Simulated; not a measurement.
**Why doesn't this MnO2 calculation finish?**

MnO2 is taken as an experimental structure (space group P4_2/mnm), 6 atoms in the cell. Source: COD entry 1514232, which need not be the ambient phase.

Theory: DFT, r2SCAN, PAW, plane waves, scalar-relativistic.

```yaml
crystal:
  lattice:
    - [4.395, 0.0, 0.0]
    - [0.0, 4.395, 0.0]
    - [0.0, 0.0, 2.86]
  atoms:
    - { symbol: Mn, position: [0.0, 0.0, 0.0], spin: 4.5 }
    - { symbol: Mn, position: [0.5, 0.5, 0.5], spin: 4.5 }
    - { symbol: O, position: [0.303, 0.303, 0.0] }
    - { symbol: O, position: [0.197, 0.803, 0.5] }
    - { symbol: O, position: [0.697, 0.697, 0.0] }
    - { symbol: O, position: [0.803, 0.197, 0.5] }
magnetization:
  spin_polarized: true
hamiltonian:
  xc: r2scan
  pseudopotentials: { kind: paw }
basis:
  ecutwfc: 500
kpoints:
  mp_grid: { grid: [5, 5, 8] }
scf:
  occupations: { method: fermi_dirac, width: 0.1 }
  lower_state_search: "off"
  algorithm: density_mixing
  max_iter: 70
  mixing: { algorithm: anderson, ndim: 1, beta: 1.0, preconditioner: kerker }
output:
  forces: true
  stress: true
```

The starting density is a sum of atomic densities.

A semilocal functional without U tends to delocalise d and f electrons, and can give a metal where the real compound is an insulator. Gaps of semilocal functionals run low against measured ones. Only one magnetic start was run, with no search, so the state need not be the lowest.

Command:
```sh
dft run input.yaml --threads 2 --pin off --max-ram 5120MiB --backend cpu --events-out ev --progress --plain --runs-dir out
```

It took 4.4 min on 2 threads of Arm Neoverse V1, on a shared host, peak memory 0.48 GiB.

```
SCF iter   1: F=-10073.168293 eV  HF=-10083.000260 eV  |F-HF|=9.83e0  |Δ(HF+E_count)|=         —  Δρ=1.12e-1 (↑6.44e-2 ↓1.12e-1)  dr2=1.22e1  dr2_τ=9.41e-2  dr2_m=1.16e0  M=6.194 μB ∫|m|=7.258 μB  β_m=1.00  ethr=3.10e-3  ⟨swp⟩=5.3  Hψ=8313  notcnv=0
SCF iter   2: F=-10057.722384 eV  HF=-10090.974779 eV  |F-HF|=3.33e1  |Δ(HF+E_count)|=    7.97e0  Δρ=2.25e-1 (↑2.25e-1 ↓8.38e-2)  dr2=3.64e1  dr2_τ=4.22e-1  dr2_m=3.72e0  M=6.000 μB ∫|m|=6.522 μB  β_m=1.00  ethr=3.10e-3  ⟨swp⟩=4.0  Hψ=6385  notcnv=0  defer=103
SCF iter   3: F=-9753.602037 eV  HF=-10114.957885 eV  |F-HF|=3.61e2  |Δ(HF+E_count)|=    2.40e1  Δρ=6.24e-1 (↑2.94e-1 ↓6.24e-1)  dr2=3.74e2  dr2_τ=3.82e0  dr2_m=2.09e1  M=1.964 μB ∫|m|=2.527 μB  β_m=1.00  ethr=3.10e-3  ⟨swp⟩=4.4  Hψ=8128  notcnv=0  defer=125
SCF iter   4: F=-9565.009292 eV  HF=-10329.082605 eV  |F-HF|=7.64e2  |Δ(HF+E_count)|=    2.14e2  Δρ=9.17e-1 (↑9.17e-1 ↓4.89e-1)  dr2=8.08e2  dr2_τ=1.07e1  dr2_m=3.21e1  M=1.718 μB ∫|m|=1.766 μB  β_m=1.00  ethr=3.10e-3  ⟨swp⟩=13.1  Hψ=15816  notcnv=0  defer=138
SCF iter   5: F=-8887.559309 eV  HF=-10417.747603 eV  |F-HF|=1.53e3  |Δ(HF+E_count)|=    8.87e1  Δρ=1.14e0 (↑7.16e-1 ↓1.14e0)  dr2=1.36e3  dr2_τ=1.61e1  dr2_m=3.19e1  M=0.389 μB ∫|m|=0.642 μB  β_m=1.00  ethr=3.10e-3  ⟨swp⟩=6.7  Hψ=13414  notcnv=0  defer=221
SCF iter   6: F=-9100.468919 eV  HF=-10873.882170 eV  |F-HF|=1.77e3  |Δ(HF+E_count)|=    4.56e2  Δρ=1.23e0 (↑1.23e0 ↓8.52e-1)  dr2=1.62e3  dr2_τ=2.09e1  dr2_m=2.35e1  M=1.426 μB ∫|m|=1.522 μB  β_m=1.00  ethr=3.10e-3  ⟨swp⟩=12.8  Hψ=20634  notcnv=0  defer=148
SCF iter   7: F=-8534.042390 eV  HF=-10584.556790 eV  |F-HF|=2.05e3  |Δ(HF+E_count)|=    2.89e2  Δρ=1.26e0 (↑8.93e-1 ↓1.26e0)  dr2=1.73e3  dr2_τ=2.17e1  dr2_m=2.35e1  M=0.198 μB ∫|m|=0.754 μB  β_m=1.00  ethr=3.10e-3  ⟨swp⟩=7.2  Hψ=17225  notcnv=0  defer=240
[... 56 iterations left out ...]
SCF iter  64: F=-8791.461597 eV  HF=-11194.191165 eV  |F-HF|=2.40e3  |Δ(HF+E_count)|=    4.72e2  Δρ=1.16e0 (↑1.16e0 ↓1.16e0)  dr2=1.99e3  dr2_τ=2.53e1  dr2_m=1.63e-7  M=-0.000 μB ∫|m|=0.001 μB  β_m=1.00  ethr=3.10e-3  ⟨swp⟩=15.3  Hψ=28016  notcnv=0  defer=171
SCF iter  65: F=-8333.168966 eV  HF=-10722.139480 eV  |F-HF|=2.39e3  |Δ(HF+E_count)|=    4.72e2  Δρ=1.16e0 (↑1.16e0 ↓1.16e0)  dr2=1.99e3  dr2_τ=2.41e1  dr2_m=1.87e-7  M=-0.000 μB ∫|m|=0.001 μB  β_m=1.64  ethr=3.10e-3  ⟨swp⟩=9.9  Hψ=22302  notcnv=0  defer=226
SCF iter  66: F=-8791.445191 eV  HF=-11194.176051 eV  |F-HF|=2.40e3  |Δ(HF+E_count)|=    4.72e2  Δρ=1.16e0 (↑1.16e0 ↓1.16e0)  dr2=1.99e3  dr2_τ=2.53e1  dr2_m=3.32e-7  M=-0.001 μB ∫|m|=0.001 μB  β_m=1.00  ethr=3.10e-3  ⟨swp⟩=15.1  Hψ=27283  notcnv=0  defer=180
SCF iter  67: F=-8333.247958 eV  HF=-10722.164589 eV  |F-HF|=2.39e3  |Δ(HF+E_count)|=    4.72e2  Δρ=1.16e0 (↑1.16e0 ↓1.16e0)  dr2=1.99e3  dr2_τ=2.41e1  dr2_m=1.31e-7  M=-0.000 μB ∫|m|=0.000 μB  β_m=1.12  ethr=3.10e-3  ⟨swp⟩=9.9  Hψ=22565  notcnv=0  defer=229
SCF iter  68: F=-8791.040467 eV  HF=-11194.128849 eV  |F-HF|=2.40e3  |Δ(HF+E_count)|=    4.72e2  Δρ=1.16e0 (↑1.16e0 ↓1.16e0)  dr2=1.99e3  dr2_τ=2.53e1  dr2_m=2.64e-8  M=0.000 μB ∫|m|=0.000 μB  β_m=1.00  ethr=3.10e-3  ⟨swp⟩=18.6  Hψ=58318  notcnv=0
SCF iter  69: F=-8332.634476 eV  HF=-10722.439315 eV  |F-HF|=2.39e3  |Δ(HF+E_count)|=    4.72e2  Δρ=1.16e0 (↑1.16e0 ↓1.16e0)  dr2=1.99e3  dr2_τ=2.41e1  dr2_m=1.78e-9  M=0.000 μB ∫|m|=0.000 μB  β_m=1.24  ethr=3.10e-3  ⟨swp⟩=11.7  Hψ=42344  notcnv=0
SCF iter  70: F=-8790.679793 eV  HF=-11194.403579 eV  |F-HF|=2.40e3  |Δ(HF+E_count)|=    4.72e2  Δρ=1.16e0 (↑1.16e0 ↓1.16e0)  dr2=1.99e3  dr2_τ=2.54e1  dr2_m=2.14e-11  M=-0.000 μB ∫|m|=0.000 μB  β_m=1.00  ethr=3.10e-3  ⟨swp⟩=18.1  Hψ=57519  notcnv=0
did not converge after 70 iterations: dr2 = 1.99e3 (threshold 1.00e-7), under the density mixer `anderson` [...]
```

Problem. Diagnose the failure and say what to change.

Solution. The run falls into a cycle of 2 steps and the residual stays around 2e+03 eV: the energy estimate swings by 470 eV, as each step overshoots and the next one undoes it. The setting at fault is “linear mixing, β 1.0, Kerker”: with the default settings (Broyden mixing, preconditioner Kerker) the same cell converges in 17 iterations, ferromagnetic, site moments Mn1 2.49, Mn2 2.49 μB, total 6.00 μB per cell, a gap of 0.26 eV on the k-mesh. Simple mixing is stable only while β stays under 2 divided by the largest eigenvalue of the (preconditioned) dielectric matrix; here it overshoots. Changes that cure it: β lowered to 0.25 (62 iterations); a switch to direct minimisation allowed after 20 iterations, with a limit of 70 (47 iterations); mixing history raised to 8 (16 iterations). No help: preconditioner removed (cycles, last residual 1e+04 eV).
